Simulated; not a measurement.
**Zone-centre modes in Rb$_{2}$MgF$_{4}$**

Computed with an electronic-structure code, DFT PBE, scalar-relativistic, plane waves, PAW. Cutoff 420 eV, Γ-centred 8×8×8 k-points, Gaussian smearing of 0.05 eV. No spin polarisation.

Reference structure (relaxed at this level; it needn't be the usual structure):

```xyz
7
Lattice="-2.0657 2.0657 7.0154 2.0657 -2.0657 7.0154 2.0657 2.0657 -7.0154" Properties=species:S:1:pos:R:3 pbc="T T T"
Rb    0.0000    0.0000    9.0910
Rb    0.0000    0.0000    4.9398
Mg    0.0000    0.0000    0.0000
F     2.0657    0.0000    0.0000
F     0.0000    2.0657    0.0000
F     0.0000    0.0000   12.0073
F     0.0000    0.0000    2.0235
```

Harmonic modes by finite displacements of 0.02 Å, without the LO–TO term.

(1) At this geometry, is the structure stable against these modes?

(2) List the wavenumbers in cm⁻¹.

Answers

(1) Yes: no mode is imaginary beyond 10 cm⁻¹, and only the three translations lie near zero.

(2) 0, 0, 0, 76, 76, 111, 121, 121, 125, 174, 174, 179, 179, 200, 268, 268, 309, 310, 363, 363, 394.

Cost: 1 run of about 6.3 core-minutes, on Arm Neoverse V2 (shared hosts).